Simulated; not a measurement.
# Mo2N (R-3m): notebook

Runs on Mo2N. Level: r2SCAN. Tasks: single point, equation of state.

All numbers are computed with an electronic-structure code; they aren't measurements. Logs are shortened: lines on timing, memory, paths and dates and some standing lists are left out, and cuts for length are marked.

## Step 1: Starting point

It takes space group R-3m (No. 166, trigonal). Conventional cell: a = 2.882 Å, b = 2.882 Å, c = 15.006 Å, α = 90.00°, β = 90.00°, γ = 120.00°. Mo (site symmetry 3m) is surrounded by 3 N at 2.15 Å. Around N (site symmetry -3m) lie 6 Mo at 2.15 Å.

The cell comes from a database or a generator and needn't be the stable form of this composition.

## Step 2: Single point, r2SCAN, 11.27 Å³/atom (volume scaled by 0.94)

File input.yaml:

```yaml
crystal:
  lattice:
    - [1.4113692324, 0.8148544062, 4.8999838277]
    - [-1.4113692324, 0.8148544062, 4.8999838277]
    - [0.0, -1.6297088125, 4.8999838277]
  atoms:
    - { symbol: Mo, position: [0.75710852, 0.75710852, 0.75710852] }
    - { symbol: Mo, position: [0.24289148, 0.24289148, 0.24289148] }
    - { symbol: "N", position: [0.0, 0.0, 0.0] }
hamiltonian:
  xc: r2scan
  pseudopotentials: { kind: paw }
kpoints:
  mp_grid: { grid: [11, 11, 11] }
scf:
  occupations: { method: fermi_dirac, width: 0.05 }
output:
  forces: true
  stress: true
  eigenvalues: true
```

Potentials or basis: built-in PAW.

On the command line:

```bash
> dft run input.yaml --threads 2 --pin off --max-ram 5632MiB --backend cpu --events-out ev --progress --plain --runs-dir out
```

Log:

```text
Warning: RAYON_NUM_THREADS=2 ignored (pool sized by the plan → 2); use --threads N
basis.fft_grid_basis auto: the FFT boxes are laid along the combinations [[1, 0, -1], [0, 1, -1], [0, 0, 1]] of the cell's own vectors, 2.823, 2.823 and 5.164 Å long. The dense box has 24×24×40 points. Along the cell's own vectors, as sized, it would have 40×40×40, 2.78 times as many. Of the 12 symmetry operations that the crystal satisfies within crystal.symmetry.tolerance (time reversal apart; of a slab, those that keep its plane) the dense box along the cell's own vectors carries 12, and the one as laid loses 8 of those. basis.fft_grid_basis: typed keeps the cell's own vectors: state it where this run's energies or levels are differenced outside the engine with another run's, or held beside a run that keeps those vectors.
Engine: dft, x86_64-unknown-linux-gnu
Pseudopotentials: kind: paw
Pseudopotential: Mo, paw, valence charge 14, recommended cutoff 500 eV (meta_gga), Mo.paw
Pseudopotential: N, paw, valence charge 5, recommended cutoff 500 eV (meta_gga), N.paw
Functional definition: r2SCAN
  parameter k0 = 0.174
  parameter k1 = 0.065
  parameter a1 = 4.9479
  exchange = r2scan_x(k0 = k0, k1 = k1, a1 = a1)
  correlation = r2scan_c
Crystal: 3 atoms, lattice volume = 33.812 Å³
Basis set: ecut = 500 eV, 851 PW (Γ), FFT grids on a1−a3, a2−a3, a3, exchange–correlation on 96×96×160 points (64 copies of the dense FFT grid, shifted against one another)
Bands: 21, of which v1, the nominal top of the filled ones, is band 17 counted from 1 (16 counted from 0)
Symmetry: 12 space group operations
Space group: R-3m (ITA 166), of the structure as read, at distance tolerance 3.2e-5 Å
k-points: 146 of 1331
Non-local potential: Mo, projectors of the file, l = 0: 3, l = 1: 2, l = 2: 2, l = 3: 1
Non-local potential: N, projectors of the file, l = 0: 2, l = 1: 2, l = 2: 1
PAW form: soft (Blöchl's): semilocal exchange-correlation on the pseudo side does not see the compensation charge
PAW frozen core: Mo, regenerated for the run's functional (the file was generated under x = pbe(κ = 0.804, μ = 0.2195149727645171), c = pbe(β = 0.06672455060314922))
PAW frozen core: N, regenerated for the run's functional (the file was generated under x = pbe(κ = 0.804, μ = 0.2195149727645171), c = pbe(β = 0.06672455060314922))
PAW one-centre angular grid: Mo, 590 points (default); XC on 160 Gauss nodes
PAW one-centre angular grid: N, 302 points (default); XC on 160 Gauss nodes
Initial density: superposition of atomic densities (neutral atoms: chi_scale 0, normalization atom), corrected by the library's trained network
Initial wavefunctions: pseudopotential atomic-orbital guess
Functional: x = r2scan, c = r2scan; τ floored in thin density (d = 2e-4 eV/Å³)
SCF iter   1: F=—  HF=-10320.716863 eV  |F-HF|=—  |Δ(HF+E_count)|=         —  Δρ=1.47e-2  dr2=5.45e-2  dr2_τ=1.41e-1  ethr=1.77e-3  ⟨swp⟩=5.9  Hψ=14203  notcnv=0
preconditioner: auto → Kerker (q_TF=auto, 2.717 Å⁻¹)  [metal: Δε(μ)=0.005 eV  Ē_g=8.224 eV  σ=0.050 eV  W_gap=0.02  n_scr=16 (ndim 8)  ℏωp=26.3 eV  f_vac=0.000  D(μ)=1.40/eV (n_scr^D=16)]
SCF iter   2: F=—  HF=-10320.788973 eV  |F-HF|=—  |Δ(HF+E_count)|=   7.21e-2  Δρ=8.65e-3  dr2=1.59e-2  dr2_τ=1.69e-3  ethr=1.65e-4  ⟨swp⟩=2.0  Hψ=6028  notcnv=0  defer=3
SCF iter   3: F=—  HF=-10320.792609 eV  |F-HF|=—  |Δ(HF+E_count)|=   3.64e-3  Δρ=3.55e-3  dr2=4.64e-3  dr2_τ=5.23e-4  ethr=4.81e-5  ⟨swp⟩=2.3  Hψ=4853  notcnv=0  defer=3
SCF iter   4: F=—  HF=-10320.793104 eV  |F-HF|=—  |Δ(HF+E_count)|=   4.94e-4  Δρ=7.87e-4  dr2=4.47e-4  dr2_τ=1.48e-5  ethr=1.40e-5  ⟨swp⟩=2.1  Hψ=4091  notcnv=0  defer=3
SCF iter   5: F=—  HF=-10320.793069 eV  |F-HF|=—  |Δ(HF+E_count)|=   3.43e-5  Δρ=1.91e-4  dr2=1.47e-5  dr2_τ=5.63e-7  ethr=1.35e-6  ⟨swp⟩=2.0  Hψ=4045  notcnv=0  defer=3
SCF iter   6: F=—  HF=-10320.793071 eV  |F-HF|=—  |Δ(HF+E_count)|=   1.54e-6  Δρ=4.40e-5  dr2=5.51e-7  dr2_τ=3.28e-8  ethr=4.45e-8  ⟨swp⟩=2.0  Hψ=4319  notcnv=0  defer=3
SCF iter   7: F=-10320.793071 eV  HF=-10320.793071 eV  |F-HF|=3.38e-9  |Δ(HF+E_count)|=   3.17e-7  Δρ=9.11e-6  dr2=2.49e-8  dr2_τ=1.79e-9  ethr=3.03e-10  ⟨swp⟩=6.3  Hψ=14019  notcnv=0
SCF 1 converged in 7 iterations: F = -10320.793071 eV  dr2 = 2.49e-8
SCF converged after 7 iterations
Free energy (F): -10320.793071 eV
Harris-Foulkes:  -10320.793071 eV  (|F-HF|=3.38e-9)
Internal energy: -10320.781148 eV  (E = F + TS)
E sigma→0 (E₀):  -10320.787109 eV
Entropy (-TS):   -0.011923 eV (-3.974 meV/atom)
Fermi energy:    22.286172 eV
--- Per-component energies (eV) ---
  E_band       = -58.194217
  E_kinetic    = 1021.438659
  E_local      = -1575.443658  (includes V_loc(G=0)·N_el)
  E_nonlocal   = 330.225056
  E_hartree    = 518.573539
  E_xc         = -419.760522
  E_vxc        = -601.093222  (∫ρ·V_xc dr)
  E_paw        = -6563.759025  (= ΣΔE_a)
  E_vpaw       = -309.125055  (= ΣTr[D̂ρ^β])
  E_aug_tail   = 0.000019  (compensation charges beyond the density's cutoff)
  E_vtau       = 38.657832  (kinetic-family band-sum trace: ∫τ·v_τ [+ j·A + Jᵃ·Aᵃ] dr)
  E_ewald      = -3631.583244
  E_core_change = -0.471972  (= ΣΔE_core)
  E_smearing   = -0.011923  (= −TS)
  E_closure    = 0.000000  (closes the sum)
  Σ components = -10320.793071   (vs F -10320.793071, Δ=0.00e0)
--- Forces (eV/Å), atoms counted from 1 ---
  atom   1  Mo     0.00000000    -0.00000000     0.36033843
  atom   2  Mo     0.00000000     0.00000000    -0.36033843
  atom   3  N      0.00000000     0.00000000     0.00000000
  max |Σ_I F_I| component: 1.11e-16 eV/Å
--- Stress (GPa, compression-positive) ---
       22.378881       0.000000       0.000000
        0.000000      22.378881       0.000000
        0.000000       0.000000      21.591476
  P = ⅓ Tr σ = 22.1164 GPa (221.164 kbar)
--- Band table (eV; the first three rows and the last of 146) ---
  k-point 0: bands = ["-41.2079", "-41.0076", "-15.2272", "-13.9751", "-13.9546", "-13.9546", "-13.8233", "-13.8233", "4.0847", "13.8338", "16.5923", "16.5923", "17.9002", "20.2884", "20.6311", "20.6311", "21.6957", "22.9397", "22.9397", "23.3243", "23.3243"]
  k-point 1: bands = ["-41.1903", "-40.9977", "-15.1856", "-14.0809", "-13.9757", "-13.9511", "-13.9265", "-13.8452", "4.1769", "14.0311", "16.0908", "16.6250", "18.2609", "20.2977", "20.4485", "20.8336", "21.0332", "22.7976", "22.8389", "23.5342", "24.0063"]
  k-point 2: bands = ["-41.1420", "-40.9719", "-15.0684", "-14.3271", "-14.1992", "-14.0318", "-13.9775", "-13.9036", "4.4032", "14.4733", "15.3254", "16.6674", "18.5319", "19.6888", "20.2752", "20.5156", "21.3365", "22.8141", "22.9425", "23.7173", "25.2579"]
  k-point 145: bands = ["-41.1469", "-41.0423", "-14.7748", "-14.4759", "-14.0105", "-13.9660", "-13.9206", "-13.8553", "4.3806", "13.7794", "16.5051", "16.8145", "17.8397", "19.4696", "20.1640", "20.9477", "21.5705", "21.8051", "23.0422", "23.8699", "24.5373"]
```

It took 11 s on 2 threads of Intel Xeon at 2.50GHz (Skylake/Cascade Lake), shared host; peak memory 0.52 GiB.

What came out:

```
Free energy            : -10320.7931 eV
Pressure               : 22.1 GPa
Largest force          : 0.360 eV/Å
Band gap on the k mesh : none (metal or under the smearing width)
```

Caveat: the PAW data sets come from PBE, with cores solved anew for the run's functional, which leaves a small shift of forces and pressure.

## Step 3: Single point, r2SCAN, 11.51 Å³/atom (volume scaled by 0.96)

input.yaml, as its differences from that of step 2:

```diff
@@ -2,5 +2,5 @@
   lattice:
-    - [1.4113692324, 0.8148544062, 4.8999838277]
-    - [-1.4113692324, 0.8148544062, 4.8999838277]
-    - [0.0, -1.6297088125, 4.8999838277]
+    - [1.4213087798, 0.8205930066, 4.934491893]
+    - [-1.4213087798, 0.8205930066, 4.934491893]
+    - [0.0, -1.6411860133, 4.934491893]
   atoms:
```

Potentials or basis: built-in PAW.

On the command line:

```bash
> dft run input.yaml --threads 2 --pin off --max-ram 5632MiB --backend cpu --events-out ev --progress --plain --runs-dir out
```

Wall time 12 s (2 threads of Intel Xeon at 2.50GHz (Skylake/Cascade Lake), shared host); peak memory 0.52 GiB.

Results (log left out):

| Property | Result |
| --- | --- |
| Free energy | -10320.8729 eV |
| Pressure | 13.6 GPa |
| Largest force | 0.234 eV/Å |
| Band gap on the k mesh | none (metal or under the smearing width) |

Caveat: the PAW data sets come from PBE, with cores solved anew for the run's functional, which leaves a small shift of forces and pressure.

## Step 4: Single point, r2SCAN, 11.75 Å³/atom (volume scaled by 0.98)

input.yaml, as its differences from that of step 3:

```diff
@@ -2,5 +2,5 @@
   lattice:
-    - [1.4213087798, 0.8205930066, 4.934491893]
-    - [-1.4213087798, 0.8205930066, 4.934491893]
-    - [0.0, -1.6411860133, 4.934491893]
+    - [1.4311112191, 0.8262524475, 4.968523947]
+    - [-1.4311112191, 0.8262524475, 4.968523947]
+    - [0.0, -1.6525048952, 4.968523947]
   atoms:
```

On the command line:

```bash
> dft run input.yaml --threads 2 --pin off --max-ram 5632MiB --backend cpu --events-out ev --progress --plain --runs-dir out
```

Run time: 11 s. Hardware: 2 threads of Intel Xeon at 2.50GHz (Skylake/Cascade Lake), shared host; peak memory 0.52 GiB.

It converged, with:

| Quantity | Value |
| --- | --- |
| Free energy | -10320.9164 eV |
| Pressure | 5.9 GPa |
| Largest force | 0.118 eV/Å |
| Band gap on the k mesh | none (metal or under the smearing width) |

Caveat: the PAW data sets come from PBE, with cores solved anew for the run's functional, which leaves a small shift of forces and pressure.

## Step 5: Single point, r2SCAN, 11.99 Å³/atom

input.yaml, as its differences from that of step 4:

```diff
@@ -2,5 +2,5 @@
   lattice:
-    - [1.4311112191, 0.8262524475, 4.968523947]
-    - [-1.4311112191, 0.8262524475, 4.968523947]
-    - [0.0, -1.6525048952, 4.968523947]
+    - [1.4407811828, 0.8318354037, 5.0020960731]
+    - [-1.4407811828, 0.8318354037, 5.0020960731]
+    - [0.0, -1.6636708075, 5.0020960731]
   atoms:
```

On the command line:

```bash
> dft run input.yaml --threads 2 --pin off --max-ram 5632MiB --backend cpu --events-out ev --progress --plain --runs-dir out
```

Run time: 12 s. Hardware: 2 threads of Intel Xeon at 2.50GHz (Skylake/Cascade Lake), shared host; peak memory 0.53 GiB.

It converged, with:

| Quantity | Value |
| --- | --- |
| Free energy | -10320.9272 eV |
| Pressure | -1.0 GPa |
| Largest force | 0.014 eV/Å |
| Band gap on the k mesh | none (metal or under the smearing width) |

Caveat: the PAW data sets come from PBE, with cores solved anew for the run's functional, which leaves a small shift of forces and pressure.

## Step 6: Single point, r2SCAN, 12.23 Å³/atom (volume scaled by 1.02)

input.yaml, as its differences from that of step 5:

```diff
@@ -2,5 +2,5 @@
   lattice:
-    - [1.4407811828, 0.8318354037, 5.0020960731]
-    - [-1.4407811828, 0.8318354037, 5.0020960731]
-    - [0.0, -1.6636708075, 5.0020960731]
+    - [1.4503230581, 0.837344408, 5.0352235026]
+    - [-1.4503230581, 0.837344408, 5.0352235026]
+    - [0.0, -1.6746888161, 5.0352235026]
   atoms:
```

Potentials or basis: built-in PAW.

On the command line:

```bash
> dft run input.yaml --threads 2 --pin off --max-ram 5632MiB --backend cpu --events-out ev --progress --plain --runs-dir out
```

Wall time 11 s (2 threads of Intel Xeon at 2.50GHz (Skylake/Cascade Lake), shared host); peak memory 0.52 GiB.

Results (log left out):

| Item | Value |
| --- | --- |
| Free energy | -10320.9088 eV |
| Pressure | -7.1 GPa |
| Largest force | 0.081 eV/Å |
| Band gap on the k mesh | none (metal or under the smearing width) |

Caveat: the PAW data sets come from PBE, with cores solved anew for the run's functional, which leaves a small shift of forces and pressure.

## Step 7: Single point, r2SCAN, 12.47 Å³/atom (volume scaled by 1.04)

input.yaml, as its differences from that of step 6:

```diff
@@ -2,5 +2,5 @@
   lattice:
-    - [1.4503230581, 0.837344408, 5.0352235026]
-    - [-1.4503230581, 0.837344408, 5.0352235026]
-    - [0.0, -1.6746888161, 5.0352235026]
+    - [1.4597410042, 0.8427818617, 5.0679206753]
+    - [-1.4597410042, 0.8427818617, 5.0679206753]
+    - [0.0, -1.6855637235, 5.0679206753]
   atoms:
```

On the command line:

```bash
> dft run input.yaml --threads 2 --pin off --max-ram 5632MiB --backend cpu --events-out ev --progress --plain --runs-dir out
```

Wall time 12 s (2 threads of Intel Xeon at 2.50GHz (Skylake/Cascade Lake), shared host); peak memory 0.53 GiB.

The run converged. Its results:

```yaml
Free_energy: -10320.8640 eV
Pressure: -12.7 GPa
Largest_force: 0.167 eV/Å
Band_gap_on_the_k_mesh: none (metal or under the smearing width)
```

Caveat: the PAW data sets come from PBE, with cores solved anew for the run's functional, which leaves a small shift of forces and pressure.

## Step 8: Single point, r2SCAN, 12.71 Å³/atom (volume scaled by 1.06)

input.yaml, as its differences from that of step 7:

```diff
@@ -2,5 +2,5 @@
   lattice:
-    - [1.4597410042, 0.8427818617, 5.0679206753]
-    - [-1.4597410042, 0.8427818617, 5.0679206753]
-    - [0.0, -1.6855637235, 5.0679206753]
+    - [1.4690389683, 0.8481500438, 5.1002012951]
+    - [-1.4690389683, 0.8481500438, 5.1002012951]
+    - [0.0, -1.6963000876, 5.1002012951]
   atoms:
@@ -20 +20,5 @@
   eigenvalues: true
+  write_density: true
+  write_potential: true
+  elf: true
+  volumetric_format: npy
```

On the command line:

```bash
> dft run input.yaml --threads 2 --pin off --max-ram 5632MiB --backend cpu --events-out ev --progress --plain --runs-dir out
```

Run time: 15 s. Hardware: 2 threads of Intel Xeon at 2.50GHz (Skylake/Cascade Lake), shared host; peak memory 0.54 GiB.

It converged, with:

```yaml
Free_energy: -10320.7957 eV
Pressure: -17.7 GPa
Largest_force: 0.245 eV/Å
Band_gap_on_the_k_mesh: none (metal or under the smearing width)
```

Caveat: the PAW data sets come from PBE, with cores solved anew for the run's functional, which leaves a small shift of forces and pressure.

## Step 9: Equation of state, r2SCAN

Potentials or basis: built-in PAW.

This step only gathers the single runs of the series.

Results:

```yaml
Equilibrium_volume: 11.95 Å³/atom
Bulk_modulus_at_fixed_shape_and_positions: 330 GPa
Pressure_derivative_of_the_bulk_modulus: 4.4
```

Energy against volume, from the lowest point:
```tsv
volume (Å³/atom)	energy (meV/atom)
11.271	44.71
11.510	18.11
11.750	3.62
11.990	0.00
12.230	6.15
12.470	21.06
12.709	43.83
```

Caveat: the cell was scaled at fixed shape and fractional positions, which overstates the stiffness of a crystal with free parameters, most of all of layers and chains; the PAW data sets were made with another functional, which shifts forces and pressure a little.
